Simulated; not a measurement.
**CsI: the effect of screening**

CsI:

```
Cs I
1.0
     0.00000    3.90508    3.90508
     3.90508    0.00000    3.90508
     3.90508    3.90508    0.00000
Cs I
1 1
Direct
  0.00000 0.00000 0.00000
  0.50000 0.50000 0.50000
```

The cell comes from a database or a generator and needn't be the stable form of this composition.

Alike in all runs:

```yaml
Program: an electronic-structure code
Task: single point
Functional: HSE(alpha, omega)
Potentials_or_basis: all-electron PAW datasets made for the crystal
Cutoff: 340 eV (chosen from the basis error)
k_mesh: 3 × 3 × 3
Occupations: fermi-dirac, width 0.05 eV
Spin: no spin polarisation
Share_of_exact_exchange: 0.25
Screening_of_exact_exchange: 0.6 1/A
```

Question: One run gave: gap on the mesh 4.26 eV. Which screening did it use?
A. 0.6
B. 0.3
C. 0.4
D. 0.2
E. 0.1

Answer: A.

| screening | gap on the mesh (eV) |
| --- | --- |
| 0.1 | 5.20 |
| 0.15 | 5.03 |
| 0.2 | 4.88 |
| 0.3 | 4.65 |
| 0.4 | 4.48 |
| 0.6 | 4.26 |

Caveats: all runs use coarse meshes; spin-orbit coupling is left out, which moves the levels of the heavy elements.

Runs at the PBE level aren't shown here.

Run times: 6 timed runs behind this (HSE(alpha single point; inputs of 2 atoms) took 49 to 54 s of wall time each (median 50 s), on one thread of Arm Neoverse V2. Launch command: `dft run input.yaml --threads 1 --pin off --max-ram 3072MiB --backend cpu --events-out ev --progress --plain --runs-dir out`. The hosts were shared, and the program was a development build.
